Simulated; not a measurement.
Gradients and hyperfine constants around a point defect in AlH3 with Mn replacing Al

Defect: Mn replacing Al, cell charge +1, 48 atoms; a supercell of AlH3 (space group Pnnm) built from a COD entry, with the ions relaxed around the defect (PBE).

Space group C2/m (No. 12); a = 10.7612, b = 11.5502, c = 9.1134 Å, β = 126.19°.

```csv
site,Wyckoff,site symmetry,x,y,z
Mn,2a,2/m,0.5000,0.5000,0.0000
Al2,2b,2/m,0.5000,0.0000,0.0000
Al3,4h,2,0.0000,0.7525,0.5000
Al5,8j,1,0.5614,0.2462,0.9133
Al9,4i,m,0.1474,0.5000,0.5830
Al10,4i,m,0.1483,0.0000,0.5854
H13,4i,m,0.2638,0.5000,0.5197
H15,4e,-1,0.7500,0.2500,0.0000
H17,8j,1,0.5622,0.0985,0.9153
H18,8j,1,0.0591,0.0941,0.9154
H21,8j,1,0.1447,0.6492,0.5897
H22,8j,1,0.1463,0.1496,0.5878
H33,8j,1,0.8792,0.2515,0.8605
H37,4i,m,0.0196,0.5000,0.6403
H38,4i,m,0.0207,0.0000,0.6408
H41,8j,1,0.5055,0.2557,0.6974
H45,4i,m,0.3169,0.5000,0.8186
H46,4i,m,0.3163,0.0000,0.7967
```

One atom of each set is listed; the run and its k-mesh use a cell of 48 atoms with edges of 9.35, 7.89, 9.11 Å.

Level of theory: DFT, PBE+U (U = 3.9 eV on Mn d), plane waves and PAW, scalar-relativistic, collinear spin, 420 eV cutoff, Γ-centred 3×3×3 k-points, Fermi–Dirac smearing 0.01 eV, cell charge +1. Start moments as typed (μB): 3 on each Mn, none on the rest.

V_zz is the principal component of the electric field gradient with the largest magnitude, η = (V_xx − V_yy)/V_zz and C_Q = eQV_zz/h.

Moments used: Q(55Mn) = 330.0 mb; Q(2H) = 2.858 mb; Q(27Al) = 146.6 mb.

A_iso = (2μ₀/3) g_e μB g_N μN ρ_s(0)/(2S h), the Fermi-contact part, from the all-electron spin density at the nucleus; none is given for heavy atoms that carry spin.

The last gradient column comes from a run on the pure host: its own cell of 24 atoms at the same lattice, PBE, 5×4×5 k-points, ions relaxed with PBE. Small differences can come from the two k-meshes.

Q: What gradients do the nuclei at and around the defect feel?

A: The cell carries 3 unpaired electrons (S = 3/2).

| site | atoms alike | distance (Å) | V_zz (10²¹ V/m²) | η | C_Q (MHz) | V_zz (η) in the pure host | m (μB) | A_iso (MHz) |
| --- | --- | --- | --- | --- | --- | --- | --- | --- |
| Mn | 1 | 0.00 | -1.53 | 0.80 | -12.2 | Al 0.95 (0.06) | 2.62 | -87.4 (55Mn) |
| H18 | 4 | 1.66 | 1.10 | 0.23 | 0.076 | 1.17 (0.23) | -0.05 | -58.4 (1H) |
| H45 | 2 | 1.66 | 1.37 | 0.03 | 0.094 | 1.48 (0.02) | -0.05 | -55.9 (1H) |
| H33 | 4 | 3.13 | -0.61 | 0.81 | -0.042 | -0.61 (0.80) | 0.00 | 1.3 (1H) |
| Al5 | 4 | 3.20 | 1.75 | 0.33 | 6.19 | -0.75 (0.70) | 0.00 | 0.5 (27Al) |
| H38 | 2 | 3.41 | -0.60 | 0.80 | -0.042 | -0.61 (0.80) | 0.00 | -2.4 (1H) |
| Al9 | 2 | 3.44 | 1.56 | 0.95 | 5.52 | -0.75 (0.70) | 0.00 | 5.3 (27Al) |
| H13 | 2 | 3.53 | 1.70 | 0.01 | 0.117 | 1.70 (0.00) | 0.00 | -3.1 (1H) |
| H21 | 4 | 3.83 | 1.15 | 0.22 | 0.079 | 1.17 (0.23) | 0.00 | -3.9 (1H) |
| H22 | 4 | 4.92 | 1.18 | 0.25 | 0.081 | 1.17 (0.23) | 0.00 | -0.6 (1H) |
| Al2 | 1 | 5.38 | 0.70 | 0.29 | 2.47 | 0.95 (0.06) | 0.00 | -0.7 (27Al) |

The nearest sites are listed, then the nearest (where missing) and the farthest of each element: 11 of 18 sites, with |V_zz| up to 1.67 on the others.

Against the pure host, among the host's own atoms, the gradient tensor moves most on Al9 at 3.44 Å, by 1.54 along its most changed direction (V_zz from -0.75 to 1.56, now along another axis); on Al2, the farthest listed (5.38 Å), it moves by 0.27. On Al5 and Al9 the largest value lies along another axis than in the host, so the two V_zz can't be compared directly.

The impurity has 6 H at 1.66 Å.

The defect repeats with the cell of 48 atoms, so it feels its images. H22 and Al2 lie about as near to a second image as to the first, so V_zz and η there (zeros too) aren't those beside a lone defect. The relaxation keeps the site symmetry 2/m of the start, so the impurity can't leave its site; a start off the site could end lower. A uniform background compensates the cell's charge. Where η is near 1 the sign of V_zz means little. Semilocal functionals spread defect spins too far and underestimate core polarisation. Measured constants also hold orbital terms, which on transition-metal ions can be as large as the contact part and opposite in sign. On Mn A_iso is a small difference of large parts, and can be wrong severalfold and even in sign.

Timing: of two timed runs behind this (inputs of 24 to 48 atoms), the shorter took 29 s of wall time and the longer 2.1 min, on 1 to 4 threads of Arm Neoverse N1 or Arm Neoverse V2. Launch command of the longer: `dft run input.yaml --threads 1 --pin off --max-ram 3072MiB --backend cpu --events-out ev --progress --plain --runs-dir out`. The machines were shared, so the times are rough. The program was a development build.
